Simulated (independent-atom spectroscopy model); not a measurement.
# Microprobe k-ratios of BPPbO₅

Material: BPPbO₅, density 5.544 g/cm³ (from a DFT-relaxed cell). Simulated microprobe data: single-scattering Monte Carlo (8000 tracks, Dirac elastic cross sections, Joy-Luo stopping), k-ratios against notional pure-element standards, absorption on the way out, no fluorescence or Coster-Kronig feeding. H to Be give no line. Absorption of lines under 1 keV comes from tables that are poor there, so their k-ratios are uncertain by tens of per cent; lines near an edge of the matrix are ill-defined too.

Beam 25 keV at normal incidence, take-off angle 52.5°.

```csv
line,mass share (%),k-ratio,k / mass fraction,escaping fraction,mean depth (nm)
B Kα,3.3,0.0183,0.56,0.06,800
P Kα,9.4,0.0766,0.81,0.63,740
Pb Mα,63.0,0.547,0.87,0.67,730
O Kα,24.3,0.0697,0.29,0.11,780
```

Run: 1.0 s of CPU time on 1 thread of Intel(R) Xeon(R) Processor @ 2.60GHz (shared host), peak memory 0.87 GiB. The time includes the standards where they had not yet been cached.
